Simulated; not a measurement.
## ZnAg: equation of state with PBE

Crystal: ZnAg.

```
Ag Zn
1.0
     3.15600    0.00000    0.00000
     0.00000    3.15600    0.00000
     0.00000    0.00000    3.15600
Ag Zn
1 1
Cartesian
  0.0000 0.0000 0.0000
  1.5780 1.5780 1.5780
```

* Program: an electronic-structure code
* Task: equation of state
* Functional: PBE
* Potentials or basis: all-electron LAPW, scalar-relativistic
* Basis error allowed: 0.0005 eV/atom
* k mesh: 8 × 8 × 8
* Occupations: fermi-dirac, width 0.05 eV
* Spin: no spin polarisation

```json
{"Equilibrium volume": "16.17 Å³/atom", "Bulk modulus": "92 GPa", "Pressure derivative of the bulk modulus": "5.4"}
```

Energy against volume, from the lowest point:
```
volume (Å³/atom)  energy (meV/atom)
          14.774              41.48
          15.089              23.65
          15.403              11.20
          15.717               3.51
          16.032               0.00
          16.346               0.20
          16.660               3.67
```

All runs of the series together: 86 s on 1 thread of Intel(R) Xeon(R) Platinum 8488C (Sapphire Rapids), with other jobs on the host.

PBE usually gives volumes a little too large and moduli too small. Zero-point motion and thermal expansion aren't in these numbers.
